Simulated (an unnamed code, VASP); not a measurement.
Two plane-wave programs on CsH

Contents of INCAR:

```
SYSTEM = CsH
PREC = Accurate
ENCUT = 520
EDIFF = 1E-7
ISMEAR = -1
SIGMA = 0.05
LREAL = .FALSE.
LASPH = .TRUE.
NELM = 100
ALGO = Normal
ISIF = 2
LWAVE = .FALSE.
LCHARG = .FALSE.
GGA = PS
NBANDS = 12
```

Contents of KPOINTS:

```
Automatic mesh
0
G
  7 7 7
  0 0 0
```

Contents of POSCAR:

```
CsH
1.0
    0.0000000000      3.1449136372      3.1449136372
    3.1449136372      0.0000000000      3.1449136372
    3.1449136372      3.1449136372      0.0000000000
Cs H
1 1
Direct
    0.0000000000      0.0000000000      0.0000000000
    0.5000000000      0.5000000000      0.5000000000
```

input.yaml

```yaml
crystal:
  lattice:
    - [0.0, 3.1449136372, 3.1449136372]
    - [3.1449136372, 0.0, 3.1449136372]
    - [3.1449136372, 3.1449136372, 0.0]
  atoms:
    - { symbol: Cs, position: [0.0, 0.0, 0.0] }
    - { symbol: H, position: [0.5, 0.5, 0.5] }
hamiltonian:
  xc: pbesol
  pseudopotentials: { kind: paw }
kpoints:
  mp_grid: { grid: [7, 7, 7] }
scf:
  occupations: { method: fermi_dirac, width: 0.05 }
output:
  forces: true
  stress: true
  eigenvalues: true
```

Change from the starting cell: volume scaled by 0.96.

Alike in both runs: task single point; functional PBEsol; k mesh 7 × 7 × 7; occupations fermi-dirac, width 0.05 eV; no spin polarisation.

|  | VASP | unnamed code |
| --- | --- | --- |
| version | VASP 6.6.1 | unnamed code |
| potentials or method | VASP PAW PBE potentials, release 64 (Cs_sv, H) | unnamed-code PAW |
| plane-wave cutoff (eV) | 520 | 420 |
| valence electrons in the cell | 10 | 10 |

VASP gave:

| Property | Result |
| --- | --- |
| gap on the k mesh at the Fermi level (eV) | 2.35 |
| least direct gap on the mesh (eV) | 2.35 |
| pressure (GPa) | -0.1 |

Q: Estimate the unnamed code's values.

A: gap on the k mesh at the Fermi level (eV): 2.36; least direct gap on the mesh (eV): 2.36; pressure (GPa): -0.2.

The functional is the same, so the differences come from potentials, cutoffs and numerics.

Caveats: spin-orbit coupling is left out, which moves the levels of the heavy elements; the PAW data sets were made with another functional, which shifts forces and pressure a little (VASP); an odd mesh through Γ misses points on the zone boundary, where band edges often lie (VASP); odd divisions of the mesh miss points on the zone boundary, where band edges often lie, so the gap on the mesh can be too wide (unnamed code); the PAW data sets come from PBE, with cores solved anew for the run's functional, which leaves a small shift of forces and pressure (unnamed code).

Run times:

- unnamed code: 0.62 s of wall time on 2 threads of an Arm Neoverse V2, started by `dft run input.yaml --threads 2 --pin off --max-ram 5632MiB --backend cpu --events-out ev --progress --plain --runs-dir out`.

Each run was timed once on a shared host, so it is rough. A time includes anything else that the run computed. The unnamed code was a development build. These times show the scale of the cost.
